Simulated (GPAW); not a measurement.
The system is AlAs.

```
CELL_PARAMETERS angstrom
0.00000 2.83040 2.83040
2.83040 0.00000 2.83040
2.83040 2.83040 0.00000
ATOMIC_POSITIONS crystal
As 0.75000 0.75000 0.75000
Al 0.00000 0.00000 0.00000
```

Base run:

```yaml
Program: GPAW 26.7.0
Functional: GLLB-SC
Potentials_or_basis: the program's PAW data sets (release 1.2.1) made for this functional
Cutoff: 400 eV
Basis: pw
k_mesh: 7 × 7 × 7
Occupations: fermi-dirac, width 0.001 eV
Spin: no spin polarisation
```

Its results: band gap on the k mesh, kohn-sham part alone 1.80 eV, indirect (least direct gap 2.55 eV); electronic dielectric tensor (diagonal) 7.43.

Question: The run is repeated on the same cell with these changes: functional from GLLB-SC to LDA. What comes out?

Answer: Band gap on the k mesh 1.45 eV, indirect (least direct gap 1.87 eV); electronic dielectric tensor (diagonal) 8.89.

Caveats: the long-wavelength limit can be off by a per cent or two; a model potential gives levels but no total energy (some runs); response on these states lacks terms of the Hamiltonian (some runs).

A k mesh can miss the band edges.

Of two timed runs behind this (inputs of 2 atoms), the shorter needed 99 s of wall time and the longer 1.9 min, on one thread of Arm Neoverse V1. The hosts were shared with other jobs, which can slow a run.
